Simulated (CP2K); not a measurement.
Input of a CP2K 2026.2 run:

Contents of wc_bands.inp:

```
&GLOBAL
  PROJECT wc_bands
  RUN_TYPE ENERGY_FORCE
  PRINT_LEVEL LOW
&END GLOBAL
&FORCE_EVAL
  METHOD QS
  STRESS_TENSOR ANALYTICAL
  &DFT
    BASIS_SET_FILE_NAME BASIS_MOLOPT_UZH
    POTENTIAL_FILE_NAME POTENTIAL_UZH
    &MGRID
      CUTOFF 450
      REL_CUTOFF 60
      NGRIDS 5
    &END MGRID
    &QS
      METHOD GPW
      EPS_DEFAULT 1.0E-9
    &END QS
    &KPOINTS
      SCHEME MONKHORST-PACK 10 10 10
      GAMMA_CENTERED T
      SYMMETRY T
      SYMMETRY_BACKEND SPGLIB
    &END KPOINTS
    &SCF
      SCF_GUESS ATOMIC
      EPS_SCF 1.0E-6
      MAX_SCF 100
      ADDED_MOS 13
      CHOLESKY OFF
      EPS_EIGVAL 1.0E-7
      &DIAGONALIZATION ON
        ALGORITHM STANDARD
      &END DIAGONALIZATION
      &MIXING ON
        METHOD BROYDEN_MIXING
        ALPHA 0.4
        BETA 1.5
        NBUFFER 8
      &END MIXING
      &SMEAR ON
        METHOD FERMI_DIRAC
        ELECTRONIC_TEMPERATURE 580.23
      &END SMEAR
    &END SCF
    &XC
      &XC_FUNCTIONAL
        &GGA_X_PBE_SOL
        &END GGA_X_PBE_SOL
        &GGA_C_PBE_SOL
        &END GGA_C_PBE_SOL
      &END XC_FUNCTIONAL
    &END XC
    &PRINT
      &KPOINTS ON
      &END KPOINTS
      &MULLIKEN ON
      &END MULLIKEN
      &MO ON
        ENERGIES T
        OCCUPATION_NUMBERS T
        &EACH
          QS_SCF 0
        &END EACH
        ADD_LAST NUMERIC
      &END MO
      &BAND_STRUCTURE
        FILE_NAME bands.bs
        ADDED_MOS 6
        &KPOINT_SET
          UNITS B_VECTOR
          NPOINTS 8
          SPECIAL_POINT GAMMA 0.00000000 0.00000000 0.00000000
          SPECIAL_POINT L 0.00000000 -0.50000000 0.00000000
          SPECIAL_POINT B1 0.48166607 -0.25916696 0.24083304
        &END KPOINT_SET
        &KPOINT_SET
          UNITS B_VECTOR
          NPOINTS 8
          SPECIAL_POINT B 0.25916696 -0.25916696 0.50000000
          SPECIAL_POINT Z 0.00000000 0.00000000 0.50000000
          SPECIAL_POINT GAMMA 0.00000000 0.00000000 0.00000000
          SPECIAL_POINT X 0.37041652 -0.37041652 0.00000000
        &END KPOINT_SET
        &KPOINT_SET
          UNITS B_VECTOR
          NPOINTS 8
          SPECIAL_POINT Q 0.37041652 -0.25916696 0.37041652
          SPECIAL_POINT F 0.50000000 0.00000000 0.50000000
          SPECIAL_POINT P1 0.38875045 0.00000000 0.62958348
          SPECIAL_POINT Z 0.00000000 0.00000000 0.50000000
        &END KPOINT_SET
        &KPOINT_SET
          UNITS B_VECTOR
          NPOINTS 8
          SPECIAL_POINT L 0.00000000 -0.50000000 0.00000000
          SPECIAL_POINT P 0.00000000 -0.38875045 0.37041652
        &END KPOINT_SET
      &END BAND_STRUCTURE
    &END PRINT
  &END DFT
  &SUBSYS
    &CELL
      ABC 3.1009234508 3.1009234508 3.2261528312
      ALPHA_BETA_GAMMA 61.2759570984 61.2759570978 60.0000000002
      PERIODIC XYZ
    &END CELL
    &COORD
      W   0.0000000000 0.0000000000 0.0000000000
      C   3.1009234508 1.7903189890 1.3419034995
    &END COORD
    &KIND W
      BASIS_SET TZVP-MOLOPT-PBE-GTH-q14
      POTENTIAL GTH-PBE-q14
    &END KIND
    &KIND C
      BASIS_SET TZVP-MOLOPT-PBE-GTH-q4
      POTENTIAL GTH-PBE-q4
    &END KIND
    &PRINT
      &ATOMIC_COORDINATES ON
      &END ATOMIC_COORDINATES
      &CELL ON
      &END CELL
      &SYMMETRY ON
      &END SYMMETRY
    &END PRINT
  &END SUBSYS
  &PRINT
    &FORCES ON
    &END FORCES
    &STRESS_TENSOR ON
    &END STRESS_TENSOR
  &END PRINT
&END FORCE_EVAL
```

Potentials or basis: POTENTIAL_UZH W GTH-PBE-q14, C GTH-PBE-q4; TZVP-MOLOPT-PBE-GTH basis.

Run with:

```console
$ OMP_NUM_THREADS=1 cp2k.psmp -i wc_bands.inp -o wc_bands.out
```

(1) What does it give for the band gap on the k mesh?

(2) Estimate the pressure.

(3) Estimate the Mulliken charges.

Answers

(1) none (metal or under the smearing width).

(2) -28.6 GPa.

(3) W -0.06; C +0.06 e.

Caveat: the potentials were made for another functional, which shifts forces and pressure; spin-orbit coupling is left out, which moves the levels of the heavy elements; the basis of atomic orbitals isn't converged, which shifts pressures, moduli and gaps.

Time and hardware: the PBEsol band structure behind this (2 atoms in its input) took 94 s of wall time on one thread of Arm Neoverse V1. The host was shared with other jobs, which can slow a run.
